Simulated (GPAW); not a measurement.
A run of GPAW 26.7.0 is set up as follows.

run.py

```python
from ase import Atoms
from ase.eos import EquationOfState
from ase.io import Trajectory
from ase.units import GPa
from gpaw import GPAW, PW, setup_paths

setup_paths.insert(0, '.')

atoms = Atoms(['In', 'In', 'As', 'As'],
              cell=[[4.3113997005, 0.0, 0.0],
                    [-2.1556998503, 3.7337816665, 0.0],
                    [0.0, 0.0, 7.08878558]],
              scaled_positions=[[0.3333333333, 0.6666666667, 0.00058814],
                                [0.6666666667, 0.3333333333, 0.50058814],
                                [0.3333333333, 0.6666666667, 0.37491186],
                                [0.6666666667, 0.3333333333, 0.87491186]],
              pbc=True)

traj = Trajectory('eos.traj', 'w')
volumes, energies = [], []
for x in [0.94, 0.96, 0.98, 1.0, 1.02, 1.04, 1.06]:
    a = atoms.copy()
    a.set_cell(atoms.cell * x**(1 / 3), scale_atoms=True)
    calc = GPAW(mode=PW(600),
                xc='LDA',
                kpts={'size': (5, 5, 3), 'gamma': True},
                occupations={'name': 'fermi-dirac', 'width': 0.05},
                nbands=31,
                convergence={'density': 1e-05, 'energy': 1e-05},
                maxiter=150,
                txt=f'eos-{x:.2f}.txt')
    a.calc = calc
    energies.append(a.get_potential_energy(force_consistent=True))
    volumes.append(a.get_volume())
    p = -a.get_stress()[:3].mean() / GPa
    calc.write(f'eos-{x:.2f}.gpw')
    traj.write(a)
    print(f'{x:.2f} {volumes[-1]:10.4f} A^3 {energies[-1]:14.6f} eV {p:9.3f} GPa', flush=True)

v0, e0, B = EquationOfState(volumes, energies, eos='birchmurnaghan').fit()
print(f'V0 = {v0:.4f} A^3, E0 = {e0:.6f} eV, B0 = {B / GPa:.2f} GPa')
```

Potentials or basis: PAW data sets generated in the run's folder for this functional, pw.

Launch:

```console
$ gpaw-setup -f LDA As In
$ OMP_NUM_THREADS=1 python run.py
```

Question: Predict the pressure derivative of the bulk modulus.

Answer: 4.8.

Question: What does it give for the bulk modulus at fixed shape and positions?

Answer: 60 GPa.

Energy against volume, from the lowest point:
| volume (Å³/atom) | energy (meV/atom) |
| --- | --- |
| 26.817 | 1.78 |
| 27.387 | 0.00 |
| 27.958 | 2.65 |
| 28.529 | 9.24 |
| 29.099 | 19.32 |
| 29.670 | 32.48 |
| 30.240 | 48.37 |

Caveat: the cell was scaled at fixed shape and fractional positions, which overstates the stiffness of a crystal with free parameters, most of all of layers and chains.

The LDA equation of state behind this (4 atoms in its input) took 2.4 min of wall time on one thread of Arm Neoverse V2. The host was shared with other jobs.
